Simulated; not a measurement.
Li₂Se: where the heat goes in a short trajectory

Computed with an electronic-structure code, DFT PBEsol, scalar-relativistic, plane waves, PAW. Cutoff 420 eV, shifted (0.5, 0.5, 0.5 steps) 2×2×2 k-points, Fermi–Dirac smearing of 0.039 eV. The mesh is coarse. No spin polarisation.

18 atoms start on the lattice sites below (V = 328.1 Å³, 1.01 times the source cell's; static pressure -1.30 GPa, largest force component 0.00 eV/Å) with velocities drawn for 450 K; constant energy, fixed cell, 40 steps of 3 fs.

```yaml
crystal:
  lattice:
    - [6.02495, 3.01248, -3.01248]
    - [3.01248, 6.02495, 3.01248]
    - [6.02495, -3.01248, 3.01248]
  atoms:
    - { symbol: Li, position: [0.45833, 0.33333, 0.62500] }
    - { symbol: Li, position: [0.79167, 0.66667, 0.62500] }
    - { symbol: Li, position: [0.95833, 0.33333, 0.12500] }
    - { symbol: Li, position: [0.29167, 0.66667, 0.12500] }
    - { symbol: Li, position: [0.62500, 0.00000, 0.12500] }
    - { symbol: Li, position: [0.12500, 0.00000, 0.62500] }
    - { symbol: Li, position: [0.37500, 0.00000, 0.87500] }
    - { symbol: Li, position: [0.70833, 0.33333, 0.87500] }
    - { symbol: Li, position: [0.87500, 0.00000, 0.37500] }
    - { symbol: Li, position: [0.20833, 0.33333, 0.37500] }
    - { symbol: Li, position: [0.54167, 0.66667, 0.37500] }
    - { symbol: Li, position: [0.04167, 0.66667, 0.87500] }
    - { symbol: Se, position: [0.50000, 0.00000, 0.50000] }
    - { symbol: Se, position: [0.83333, 0.33333, 0.50000] }
    - { symbol: Se, position: [0.00000, 0.00000, 0.00000] }
    - { symbol: Se, position: [0.33333, 0.33333, 0.00000] }
    - { symbol: Se, position: [0.66667, 0.66667, 0.00000] }
    - { symbol: Se, position: [0.16667, 0.66667, 0.50000] }
```

```csv
t (fs),T (K),kinetic energy (meV/atom),potential energy over the first frame (meV/atom),P with the kinetic part (GPa)
0.0,450,54.9,0.0,-0.96
6.0,421,51.4,3.5,-0.90
12.0,346,42.2,12.8,-0.74
18.0,251,30.7,24.4,-0.55
24.0,176,21.5,33.6,-0.41
30.0,146,17.9,37.3,-0.38
36.0,159,19.4,35.7,-0.45
42.0,188,23.0,32.0,-0.57
48.0,214,26.1,28.9,-0.70
54.0,226,27.6,27.4,-0.81
60.0,224,27.4,27.6,-0.87
66.0,210,25.6,29.4,-0.87
72.0,182,22.2,32.8,-0.82
78.0,144,17.6,37.4,-0.71
84.0,112,13.6,41.5,-0.60
90.0,103,12.5,42.6,-0.52
96.0,126,15.4,39.7,-0.50
102.0,174,21.2,33.8,-0.54
108.0,226,27.6,27.4,-0.62
114.0,266,32.4,22.6,-0.71
120.0,284,34.7,20.3,-0.79
```

T counts 3N − 3 degrees of freedom. Means over every step of the second half, not only the rows shown: T = 183 K, kinetic energy 22.4 meV/atom, potential energy 32.7 meV/atom, P = -0.68 GPa.

Question: Does the potential energy follow equipartition for harmonic vibrations?

Answer: In a harmonic crystal each vibration holds as much potential as kinetic energy on average, here 22.4 meV/atom. The run has 32.7, a ratio of 1.46. All modes start in phase at zero potential energy, and slow ones that pass their first turning point in this window can alone give an excess; anharmonic motion or disorder setting in would add to it. At constant energy a start from the lattice sites hands about half of the kinetic energy to the potential, so T should settle near 225 K. The time step adds a little: a Verlet scheme lowers a mode's mean kinetic energy against its potential energy by the factor 1 − (ωΔt)²/4. So short a run gives a rough mean.

Question: Split the rise of pressure into the kinetic part and the rest. Can a thermal Grüneisen parameter be estimated?

Answer: The program counts the kinetic part as N k_B T/V = 0.14 GPa. The pressure lies 0.62 GPa over the static one in all, so the forces add 0.48 GPa. For a harmonic mode with ω ∝ V^(−γ) and an amplitude that scales with the cell, the forces add (2γ − 2/3)U/V, which needs no equipartition; when U equals the kinetic energy K, this and the kinetic part 2K/(3V) sum to the Mie–Grüneisen γE_th/V. With U = N × 32.7 meV, γ = 1/3 + V ΔP_forces/(2U) = 1.17, for harmonic vibrations a mean over the modes weighted by their potential energy, for uniform scaling of the cell (in a layered or otherwise anisotropic crystal this differs from γ under hydrostatic pressure). Most solids fall between 1 and 3, and tetrahedral, framework and layered ones often lower; anharmonic motion and pressure swings in a cell of 18 atoms make this value uncertain by tenths or more.

Cost: 1 run of about 4.3 core-minutes (earlier runs that led there not counted), on Intel Xeon Platinum 8259CL (Skylake/Cascade Lake) (shared hosts).